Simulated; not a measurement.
The system is LaSe.

```
CELL_PARAMETERS angstrom
0.00000 3.03000 3.03000
3.03000 0.00000 3.03000
3.03000 3.03000 0.00000
ATOMIC_POSITIONS crystal
La 0.00000 0.00000 0.00000
Se 0.50000 0.50000 0.50000
```

```yaml
Program: an electronic-structure code
Task: relaxation of cell and atoms
Functional: HSEsol
Potentials_or_basis: built-in PAW
Cutoff: "420 eV (not typed: the program's choice for these potentials)"
k_mesh: 4 × 4 × 4
Occupations: fermi-dirac, width 0.05 eV
Spin: no spin polarisation
```

At the start: volume 27.82 Å³/atom.

How do energy, volume and symmetry change on relaxing?

It ends after 4 steps and the volume is 27.32 Å³/atom (-1.8 %); space group Fm-3m (No. 225, to 0.05 Å).

The path:
| step | energy change (eV) | largest force (eV/Å) | volume (Å³) |
| --- | --- | --- | --- |
| 1 | 0.0000 | 0.0000 | 55.64 |
| 2 | -0.0045 | 0.0000 | 54.68 |
| 3 | -0.0045 | 0.0000 | 54.64 |
| 4 | -0.0044 | 0.0000 | 54.64 |

Final structure:
```
La Se
1.0
     0.00000    3.01185    3.01185
     3.01185    0.00000    3.01185
     3.01185    3.01185    0.00000
La Se
1 1
Direct
  0.00000 0.00000 0.00000
  0.50000 0.50000 0.50000
```

Caveat: the k mesh is coarse (spacing up to 0.45 Å⁻¹), so the values aren't converged, least of all with exact exchange; the magnetic or orbital state may not be the lowest; the plane-wave basis is chosen anew once the cell has moved, so the energies of steps on either side of that aren't comparable; the PAW data sets come from PBE, with cores solved anew for the run's functional, which leaves a small shift of forces and pressure.

Timing: the HSEsol cell relaxation behind this (2 atoms in its input) took 62 s of wall time on 2 threads of Intel Xeon Platinum 8488C (Sapphire Rapids), with a peak memory of 0.92 GiB. The command was `dft run input.yaml --threads 2 --pin off --max-ram 5632MiB --backend cpu --events-out ev --progress --plain --runs-dir out`. The host was shared with other jobs. The program was a development build.
